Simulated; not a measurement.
Be2Ag (Fd-3m): electronic heat capacity and spin susceptibility from the density of states

Computed with an electronic-structure code, DFT PBE, scalar-relativistic, plane waves, PAW.

Plane waves to 420 eV, a k mesh through Γ of 10×10×10 on the computed 6-atom cell and Gaussian smearing (0.10 eV); no spin polarisation.

Relaxed cell: Fd-3m, a = 6.408 Å, b = 6.408 Å, c = 6.408 Å, α = 90.00°, β = 90.00°, γ = 90.00°, 6 atoms in the primitive cell. Whether it is the stable form of this composition wasn't checked.

The density of states at the Fermi level is 0.852 states/eV in the cell of 6 atoms (2 formula units; both spins, tetrahedra on a 15×15×15 mesh).

Task: What Sommerfeld coefficient and Pauli susceptibility does this give?

Result: Per formula unit N(E_F) = 0.426 states/eV. γ = (π²/3) k_B² N(E_F) N_A = 2.357 mJ/(mol K²) per state/eV, so γ = 1.0 mJ/(mol K²), a mole of formula units. χ_P = μ_B² N(E_F) N_A = 3.23×10⁻⁵ emu/mol per state/eV gives 1.4×10⁻⁵ emu/mol. This is the bare band result: a measured γ of the same phase is as a rule larger by a factor 1 + λ from phonons and spin fluctuations, the spin part of χ is larger by the Stoner factor, and a measured χ also holds orbital and core terms. N(E_F) at one energy is sensitive to the mesh where the density of states has sharp peaks.

Cost: 1 run of about 2.9 core-minutes, on Arm Neoverse V1 (shared hosts).